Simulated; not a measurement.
# LiIn (Fd-3m) under several functionals

Plane-wave DFT with scalar-relativistic PAW potentials. The same structure was relaxed (cell and atoms, symmetry kept) in separate runs at each level. No spin polarisation.

Task: How do the levels LDA, PBE, PBE+D3(BJ), PBEsol, r2SCAN compare?

Result:
| level | cutoff (eV) | k mesh | V (Å³/atom) | a (Å) | B0 (GPa) |
| --- | --- | --- | --- | --- | --- |
| LDA | 420 | 12×12×12 | 18.552 | 6.671 | – |
| PBE+D3(BJ) | 420 | 12×12×12 | 19.222 | 6.750 | – |
| PBEsol | 420 | 12×12×12 | 19.444 | 6.776 | – |
| r2SCAN | 500 | 12×12×12 | 19.895 | 6.828 | 39 |
| PBE | 420 | 12×12×12 | 20.523 | 6.899 | – |

The usual order of volumes, LDA < PBEsol < PBE, holds here (18.552, 19.444, 20.523 Å³/atom). As a rule LDA overbinds; PBEsol, built on the gradient expansion of slowly varying densities, lies between LDA and PBE; PBE's stronger gradient term for exchange weakens bonds. Adding D3 to PBE changes the volume by -6.3 %; the term is attractive, so it pulls cells in. In metals the pairwise form ignores screening by the conduction electrons and often pulls in too far. r2SCAN lies 3.1 % under PBE in volume.

Run times: 12 of the runs behind this (inputs of 4 atoms) needed 15 to 63 s of wall time each (median 22 s), on one thread of Arm Neoverse V1 (where recorded). Among them: r2SCAN single point (7 runs), 15 to 23 s each; r2SCAN cell relaxation, 63 s. This isn't a like-for-like benchmark. Some hosts were shared with other jobs. The program was a development build.
